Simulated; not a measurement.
**Notes on BiSI**

```xyz
12
Lattice="8.5422 0.0000 0.0000 0.0000 10.2486 0.0000 0.0000 0.0000 4.1802" Properties=species:S:1:pos:R:3 pbc="T T T"
Bi    1.1105    1.3016    1.0451
Bi    7.4317    8.9470    3.1352
Bi    5.3816    3.8227    1.0451
Bi    3.1606    6.4259    3.1352
I     4.1003    8.4039    1.0451
I     4.4419    1.8448    3.1352
I     8.3714    6.9691    1.0451
I     0.1708    3.2796    3.1352
S     7.0473    0.4099    1.0451
S     1.4949    9.8387    3.1352
S     2.7762    4.7144    1.0451
S     5.7660    5.5343    3.1352
```

Single point with PBE, no spin polarisation. Cutoff 420 eV, PAW datasets, 3×3×6 Γ-centred k mesh, fermi-dirac filling (width 0.0368 eV).

(1) Which atom feels the largest force, and which way?

(2) Describe some of the short contacts.

(3) What is the formation energy?

(4) What is the band gap?

(5) How is the charge shared?

(6) Is the cell too large or too small?

(7) Which orbitals make up the band edges?

Origin: a database entry at a rescaled volume. Caveats: no spin-orbit coupling, which can shift this gap by tenths of an eV.

Answers

(1) The largest is on I5 (and as large on other atoms): 1.19 eV/Å, components (0.77, 0.90, 0.00). It makes 134° with the line to a nearest neighbour, Bi4 at 3.03 Å.

(2) Bi–S at 2.73 Å: least valence density 0.37 e/Å³ and ELF 0.41 there. Bi–I at 3.03 Å: least valence density 0.29 e/Å³ and ELF 0.36 there. These are pseudo-fields; inside the PAW spheres they differ from the all-electron ones.

(3) -0.32 eV an atom against the elements' usual phases (free molecules for gases, crystals otherwise, with no correction for O₂ or N₂), so it is bound against them; other compounds may still compete. Relaxing would lower it.

(4) The gap is 1.41 eV, indirect (the least direct gap found is 1.56 eV). A semilocal functional usually gives too small a gap.

(5) Bader charges in e: Bi +1.21, S -0.80, I -0.41. In the mean Bi gives up most and S takes most.

(6) The pressure is 3.5 GPa (compression positive), so with the atoms held at these fractions the cell would first expand; the forces are large, so a full relaxation may end otherwise. The principal stresses -0.9, 5.4, 5.9 GPa differ, so its shape would change too.

(7) Within 0.7 eV of the edges, the states project mainly on I p (47 %) and S p (42 %) below the gap and on Bi p (63 %) and S p (18 %) above it.

Timing: the run behind this (12 atoms in its input) took 2.1 min (wall time) on one thread (processor not recorded). The program was a development build.
